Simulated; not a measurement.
**Structure relaxation of Li2TiO3**

The calculation used DFT PBE, scalar-relativistic, plane waves, PAW. Cutoff 420 eV, Γ-centred k mesh, Gaussian smearing, no spin polarisation in the final step.

The start is a database structure of Li2TiO3, space group C2/c (No. 15).

```
Li Ti O
1.0
     2.57104   -4.28082    0.00000
     2.57104    4.28082    0.00000
    -1.88026    0.00000    4.66976
Li Ti O
4 2 6
Cartesian
  2.1010 3.5909 1.1674
  2.1010 -2.1941 1.1674
  1.1608 -3.5909 3.5023
  1.1608 2.1941 3.5023
  2.1010 0.7671 1.1674
  1.1608 -0.7671 3.5023
  2.7610 -0.6376 2.3872
  0.5009 0.6376 2.2826
  -0.4393 -0.6376 4.6175
  0.3454 -2.1404 2.3349
  3.7011 0.6376 0.0523
  1.2855 2.1404 0.0000
```

Steps on the 4×4×4 mesh (12 atoms). 5 of 7 steps are shown, and the free energy counts from the last. Trial steps that were taken back and renewals of the plane-wave basis can be among the rows.

```
step  ΔF (meV/atom) V (Å³/atom) P (GPa) largest force component (eV/Å)
   1            3.2         8.57     4.20                           0.065
   2            1.4         8.70     1.69                           0.058
   3            1.2         8.81    -0.01                           0.037
   4            0.1         8.81     0.22                           0.036
   7            0.0         8.84     0.03                           0.022
```

A final relaxation ran on a 6×6×6 mesh. The relaxed crystal, C2/c (No. 15):

```cif
data_structure
_symmetry_space_group_name_H-M 'C2/c'
_symmetry_Int_Tables_number 15
_cell_length_a 5.2303
_cell_length_b 8.6302
_cell_length_c 5.0901
_cell_angle_alpha 90.000
_cell_angle_beta 112.557
_cell_angle_gamma 90.000
_cell_volume 212.18
loop_
_atom_site_label
_atom_site_type_symbol
_atom_site_symmetry_multiplicity
_atom_site_Wyckoff_symbol
_atom_site_fract_x
_atom_site_fract_y
_atom_site_fract_z
_atom_site_occupancy
Li1 Li 4 e 0.50000 0.41896 0.25000 1
Li2 Li 4 e 0.50000 0.74348 0.25000 1
Ti1 Ti 4 e 0.50000 0.08882 0.25000 1
O1 O 8 f 0.72137 0.92623 0.51415 1
O2 O 4 c 0.25000 0.75000 0.50000 1
```

```json
{
 "Volume per atom": "8.84 Å³",
 "Density": "3.44 g/cm³",
 "Energy over the elements": "-2.633 eV/atom",
 "Gap on the 6×6×6 mesh": "2.50 eV"
}
```

Formation energies are uncorrected and refer to the elements' standard structures at the same level (O₂ as a molecule).

The final run used a 6×6×6 mesh on its 12-atom cell and 0.02 eV smearing.

Symmetry constrained the relaxation, so the result can be a saddle point.

Cost: 3 runs of about 3 core-minutes in all, on Arm Neoverse V1 (shared hosts).